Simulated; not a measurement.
Crystal: SrCo2As2.

```
CELL_PARAMETERS angstrom
-1.99076 1.99076 5.72436
1.99076 -1.99076 5.72436
1.99076 1.99076 -5.72436
ATOMIC_POSITIONS crystal
Sr 0.00000 0.00000 0.00000
As 0.64865 0.64865 0.00000
As 0.35135 0.35135 0.00000
Co 0.25000 0.75000 0.50000
Co 0.75000 0.25000 0.50000
```

The cell is a database's computed one.

Base run:

* Program: an electronic-structure code
* Functional: LDA
* Potentials or basis: built-in PAW
* Cutoff: 420 eV
* Density cutoff: 1680 eV
* k mesh: 7 × 7 × 7
* Occupations: fermi-dirac, width 0.05 eV
* Spin: non-collinear spin, ferromagnetic start, spin-orbit coupling
* Starting moments: [[0.0, 0.0, 0.0], [0.0, 0.0, 0.0], [0.0, 0.0, 0.0], [2.0, 0.0, 0.0], [2.0, 0.0, 0.0]] μB

Its results: band gap on the k mesh none (metal or under the smearing width); pressure -5.9 GPa; net moment 1.14 μB per cell; largest force 0.013 eV/Å.

Q: After a change of settings the same cell gave: band gap on the k mesh none (metal or under the smearing width); pressure 0.0 GPa; net moment 1.45 μB per cell; largest force 0.075 eV/Å. Which change was it?
A. functional from LDA to PBEsol; k mesh from 7 × 7 × 7 to 9 × 9 × 9
B. functional from LDA to PBEsol
C. functional from LDA to r2SCAN; cutoff from 420 eV to 500 eV; density cutoff from 1680 eV to 2000 eV

A: C.

Caveats: the PAW data sets come from PBE, with cores solved anew for the run's functional, which leaves a small shift of forces and pressure; the magnetic or orbital state may not be the lowest (some runs).

Not every run made on this cell is shown here.

Wall time of the runs with 5 atoms in the input: LDA band structure with spin-orbit coupling, 4.5 min; PBEsol band structure with spin-orbit coupling (2 runs), 3.2 to 6 min each; r2SCAN band structure with spin-orbit coupling, 8.3 min. They ran on 2 threads of various AMD EPYC, Arm Neoverse and Intel Xeon processors. Each time covers all that its run computed. The hosts were shared, and the program was a development build.
